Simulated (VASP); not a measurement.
Runs of VASP 6.6.1 on CaCl2. It takes space group P4_2/mnm (No. 136, tetragonal). Conventional cell: a = 6.405 Å, b = 6.405 Å, c = 4.184 Å, α = 90.00°, β = 90.00°, γ = 90.00°. Around Ca (site symmetry mmm) lie 6 Cl at 2.75 Å. Cl (site symmetry m2m) has 3 Ca at 2.75 Å as nearest neighbours. The cell comes from a database or a generator and needn't be the stable form of this composition.

| level | gap on the mesh (eV) | pressure (GPa) | relaxed volume (Å³/atom) | largest force (eV/Å) |
| --- | --- | --- | --- | --- |
| revPBE+D3 | 5.52 | 0.0 | 28.53 | 0.01 |
| RPBE+D3 | 5.52 | 0.0 | 29.28 | 0.01 |
| PBEsol+D4 | 5.27 | 0.0 | 27.33 | 0.02 |
| RPBE+D3(BJ) | 5.49 | 0.0 | 26.19 | - |
| RPBE+D4 | (b) | 0.0 | 28.80 | 0.01 |
| revPBE+D4 | 5.51 | 0.0 | 28.54 | - |
| revPBE+D3(BJ) | 5.51 | 0.0 | 28.24 | 0.01 |
| PBEsol+rVV10 | (a) | 0.0 | 27.59 | - |

Alike in all rows: task relaxation of cell and atoms; potentials or basis VASP PAW PBE potentials, release 64 (Ca_sv, Cl); no spin polarisation; cell relaxed; k mesh 4 × 4 × 7; cutoff (eV) 600; smearing fermi-dirac 0.05 eV.

**Question.** Estimate the missing entries.

**Answer.** (a) 5.25; (b) 5.53.

Caveats: the PAW data sets were made with another functional, which shifts forces and pressure a little; an odd mesh through Γ misses points on the zone boundary, where band edges often lie.

Runs at the PBE level aren't shown here.

Run times: 8 timed runs behind this (inputs of 6 atoms) took 6.3 to 16 min of wall time each (median 9.5 min), on one MPI rank of Intel Xeon 6975P-C (Granite Rapids). Of these: PBEsol+D4 cell relaxation, 6.3 min; RPBE+D4 cell relaxation, 6.4 min; RPBE+D3(BJ) cell relaxation, 9.9 min; revPBE+D3 cell relaxation, 12 min. This isn't a like-for-like benchmark. The hosts were shared, so the times are rough.
